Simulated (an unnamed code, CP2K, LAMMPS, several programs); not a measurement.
Energy against volume for InP (P6_3mc) from a database structure, at fixed shape and fractional coordinates, computed by several methods (PBE and r2SCAN, where shown, with plane waves in the unnamed code); the cell shown is that of r2SCAN. With free coordinates or axes held, a curve is too stiff, and on another method's shape its minimum isn't the method's own volume. The symmetry is P6_3mc (No. 186, hexagonal); a = 4.170 Å, c = 6.845 Å in the conventional setting, 25.77 Å³ an atom. Around In lie 4 P at 2.56 Å; around P lie 4 In at 2.56 Å. The values are computed, spin-unpolarised, and not measurements. Energies count from each curve's lowest point; fits are third-order Birch-Murnaghan.

```cif
data_structure
_symmetry_space_group_name_H-M 'P6_3mc'
_symmetry_Int_Tables_number 186
_cell_length_a 4.1704
_cell_length_b 4.1704
_cell_length_c 6.8447
_cell_angle_alpha 90.000
_cell_angle_beta 90.000
_cell_angle_gamma 120.000
_cell_volume 103.09
loop_
_atom_site_label
_atom_site_type_symbol
_atom_site_symmetry_multiplicity
_atom_site_Wyckoff_symbol
_atom_site_fract_x
_atom_site_fract_y
_atom_site_fract_z
_atom_site_occupancy
In1 In 2 b 0.66667 0.33333 0.50024 1
P1 P 2 b 0.66667 0.33333 0.87476 1
```

**Question.** PBE/SZV (CP2K), on the shape of the cell shown, gives

| V (Å³/atom) | E (meV/atom) |
| --- | --- |
| 22.681 | 242.31 |
| 24.227 | 102.55 |
| 25.774 | 27.78 |
| 27.320 | 0.00 |
| 28.866 | 6.45 |

What equilibrium volume and bulk modulus follow?

**Answer.** V₀ = 27.74 Å³ an atom and B₀ = 58 GPa.

InP.vashishta (LAMMPS), on the shape of its own relaxed cell:

| V (Å³/atom) | E (meV/atom) |
| --- | --- |
| 24.293 | 20.21 |
| 25.068 | 4.93 |
| 25.843 | 0.00 |
| 26.619 | 4.71 |
| 27.394 | 17.47 |

V₀ = 25.84 Å³ an atom and B₀ = 64 GPa.

light PBE (260 eV, its own mesh), on the shape of the cell shown:

| V (Å³/atom) | E (meV/atom) |
| --- | --- |
| 23.712 | 55.08 |
| 24.743 | 24.31 |
| 25.774 | 1.79 |
| 26.805 | 0.00 |
| 27.835 | 10.47 |
| 28.866 | 33.58 |

The points scatter about a smooth fit, as a low cutoff and a light mesh can make them, so no fit is quoted.

**Question.** r2SCAN, on the shape of its own relaxed cell, gives
```
V (Å³/atom)  E (meV/atom)
     24.227         21.76
     25.000          5.05
     25.774          0.00
     26.547          4.83
     27.320         18.01
```
What equilibrium volume and bulk modulus follow?

**Answer.** V₀ = 25.76 Å³ an atom and B₀ = 68 GPa.

**Question.** PBE/DZVP (CP2K), on the shape of the cell shown, gives
```tsv
V (Å³/atom)	E (meV/atom)
22.681	145.79
24.227	46.11
25.774	2.82
27.320	0.00
28.866	26.23
```
What equilibrium volume and bulk modulus follow?

**Answer.** V₀ = 26.66 Å³ an atom and B₀ = 59 GPa.

Wall-clock times with 4 atoms in the input, where recorded: PBE single point in the unnamed code (6 runs), 0.86 to 1.2 s each on 2 threads; r2SCAN single point in the unnamed code (5 runs), 4.9 to 5.8 s each on 2 threads. They ran on Arm Neoverse V2. The hosts were shared, so the times are rough. The unnamed code was a development build.
